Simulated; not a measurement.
## What a change of settings does to a run on TiAu

The cell is COD entry 1510312, as deposited and not checked against the literature; nothing was relaxed.

First run: DFT, r2SCAN, PAW with the program's default frozen-core files, scalar-relativistic.

Command: `dft run input.yaml --threads 1 --pin off --max-ram 2048MiB --backend cpu --events-out ev --progress --plain --runs-dir out` The run took about 5.2 s on 1 thread of a shared machine.

```yaml
crystal:
  lattice:
    - [3.254, 0.0, 0.0]
    - [0.0, 3.254, 0.0]
    - [0.0, 0.0, 3.254]
  atoms:
    - { symbol: Ti, position: [0.5, 0.5, 0.5] }
    - { symbol: Au, position: [0.0, 0.0, 0.0] }
kpoints:
  mp_grid: { grid: [10, 10, 10] }
  band_path:
    path:
      - [0.0, 0.0, 0.0]
      - [0.0, 0.5, 0.0]
      - [0.5, 0.5, 0.0]
      - [0.0, 0.0, 0.0]
      - [0.5, 0.5, 0.5]
      - [0.0, 0.5, 0.0]
      - [0.5, 0.5, 0.5]
      - [0.5, 0.5, 0.0]
    npoints: 5
scf:
  occupations: { method: fermi_dirac, width: 0.08 }
hamiltonian:
  xc: r2scan
  pseudopotentials: { kind: paw }
output:
  forces: true
  stress: true
  eigenvalues: true
  efg: { contact_densities: true }
```

Result: converged; pressure -1.53 GPa; 8 SCF iterations.

Spin polarisation is left out, and whether a magnetic state lies lower isn't shown here.

No spin–orbit coupling, which matters for the heavy atoms here.

The input is then changed:

```diff
@@ -22,4 +22,5 @@
 scf:
   occupations: { method: fermi_dirac, width: 0.08 }
+  convergence: { dr2_threshold: 1.0e-06 }
 hamiltonian:
   xc: r2scan
@@ -30,3 +31,7 @@
   eigenvalues: true
   efg: { contact_densities: true }
+  write_density: true
+  write_potential: true
+  elf: true
+  volumetric_format: npy
```

Problem. What does the second run give?

Solution. It converged; energy at zero smearing 0.0 meV/atom from the first run; pressure -1.52 GPa; 7 SCF iterations.
